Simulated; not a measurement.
Crystal: Cu3Pd.

```
Pd Cu
1.0
     3.69000    0.00000    0.00000
     0.00000    3.69000    0.00000
     0.00000    0.00000    3.69000
Pd Cu
1 3
Direct
  0.00000 0.00000 0.00000
  0.50000 0.50000 0.00000
  0.50000 0.00000 0.50000
  0.00000 0.50000 0.50000
```

Base run:

* Program: an electronic-structure code
* Functional: r2SCAN
* Potentials or basis: all-electron LAPW, scalar-relativistic
* Cutoff: 269 eV
* Density cutoff: 1078 eV
* Basis error allowed: 0.002 eV/atom
* k mesh: 7 × 7 × 7
* Occupations: fermi-dirac, width 0.05 eV
* Spin: no spin polarisation

Its results: pressure -2.2 GPa.

The run is repeated on the same cell with these changes: functional from r2SCAN to PBEsol. What comes out?

Pressure -4.6 GPa.

Not every run made on this cell is shown here.

Run times: of two timed runs behind this (inputs of 4 atoms), the shorter needed 13 s of wall time and the longer 16 s, on 2 threads of Arm Neoverse V2. The hosts were shared, and the program was a development build.
